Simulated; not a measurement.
**InTe (Fm-3m): equation of state and elastic constants**

Aim: the bulk modulus of InTe (Fm-3m) from energies at several volumes around the relaxed one, then the elastic tensor.

Method: DFT PBEsol, scalar-relativistic, plane waves, PAW.

**1. The starting structure**

Symmetry: Fm-3m, No. 225, cubic system. The conventional cell has a = 6.159 Å, b = 6.159 Å, c = 6.159 Å, α = 90.00°, β = 90.00°, γ = 90.00°. In (site symmetry m-3m) has 6 Te at 3.08 Å as nearest neighbours. Around Te (site symmetry m-3m) lie 6 In at 3.08 Å.

Structure file:

```
In Te
1.0
     0.00000    3.07944    3.07944
     3.07944    0.00000    3.07944
     3.07944    3.07944    0.00000
In Te
1 1
Direct
  0.00000 0.00000 0.00000
  0.50000 0.50000 0.50000
```

This cell comes from an earlier session at PBEsol: 29.202 Å³/atom at -0.06 GPa, on a 10×10×10 mesh.

Volume factors to run: 0.980, 1.020, 0.960, 1.040.

**2. Scaling the volume by 0.980**

input.yaml reads:

```yaml
crystal:
  lattice:
    - [0.0, 3.0587713731, 3.0587713731]
    - [3.0587713731, 0.0, 3.0587713731]
    - [3.0587713731, 3.0587713731, 0.0]
  atoms:
    - { symbol: In, position: [0.0, 0.0, 0.0] }
    - { symbol: Te, position: [0.5, 0.5, 0.5] }
basis:
  ecutwfc: 420
  ecutrho_ratio: 4
kpoints:
  mp_grid: { grid: [10, 10, 10] }
hamiltonian:
  xc: pbesol
scf:
  occupations: { method: gaussian, width: 0.05 }
output:
  forces: true
  stress: true
  eigenvalues: true
```

Further steps of the session: At 1.020 of the relaxed volume; Volume × 0.960; Scaling the volume by 1.040; Elastic constants, atoms relaxed.

What does the calculation give? Wanted: V0; B0; B0′; scatter of the fit; C11, C12, C44; K, G, E; Poisson's ratio.

**Answer**, as computed:

```
          quantity           value
                V0  29.164 Å³/atom
                B0          50 GPa
               B0′             5.1
scatter of the fit  0.001 meV/atom
     C11, C12, C44  91, 28, 19 GPa
    K, G, E (Hill)  49, 23, 60 GPa
   Poisson's ratio            0.30
```

What this shows: A third-order Birch–Murnaghan fit puts the minimum at 29.16 Å³/atom with a bulk modulus of 50 GPa. One per cent of compression takes about 0.50 GPa. All eigenvalues of the tensor are positive, so the cell is mechanically stable. K/G = 2.14 lies over Pugh's 1.75, an empirical mark of ductile behaviour drawn from metals, and the universal anisotropy index of 0.33 is moderate. The tensor's bulk modulus (Hill average) differs from the fitted one by -1 %. These are values at 0 K without zero-point motion. Spin polarisation wasn't allowed in this run. Spin–orbit coupling is left out, though the cell holds Te; it can open a gap where p bands cross.

Wall times with 2 atoms in the input, where recorded: PBEsol single point (5 runs), 1.5 to 4.3 s each; PBEsol elastic-constant run, 15 s. They ran on 4 threads (processor not recorded). The times give a sense of scale, and aren't a controlled comparison. The program was a development build.
